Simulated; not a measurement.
Theory: DFT PBE, scalar-relativistic, plane waves, PAW. Settings: cutoff 420 eV, Γ-centred meshes no coarser than 0.19 Å⁻¹ for metals and 0.3 Å⁻¹ for insulators (2π included), Gaussian smearing.

These are static lattice energies at zero pressure. Larger cells and other orderings weren't all tried, so the list isn't exhaustive. The k mesh leaves about 4 meV/atom of noise in metals. Spin–orbit coupling is left out. No run is spin-polarised.

5 distinct structures were compared, and only named types are asked about.

(1) Which is lower for TaC, the rock salt or the caesium chloride structure, and by how much?

(2) Which is lower for TaC, the zinc blende or the rock salt structure, and by how much?

(3) Which is lower for TaC, the nickel arsenide (Ta on Ni sites) or the rock salt structure, and by how much?

Results:

(1) The rock salt structure, by 1047 meV/atom. It takes 11.2 Å³/atom against 10.9.

(2) The rock salt structure, by 524 meV/atom. It takes 11.2 Å³/atom against 14.1.

(3) The rock salt structure, by 351 meV/atom. It takes 11.2 Å³/atom against 11.8.

Run times: 11 of the runs behind this (PBE cell relaxation; inputs of 2 to 30 atoms) needed 9.1 s to 6.6 min of wall time each (median 24 s), on 1 to 4 threads of various Arm Neoverse and Intel Xeon processors (where recorded). Some hosts were shared with other jobs. The program was a development build.
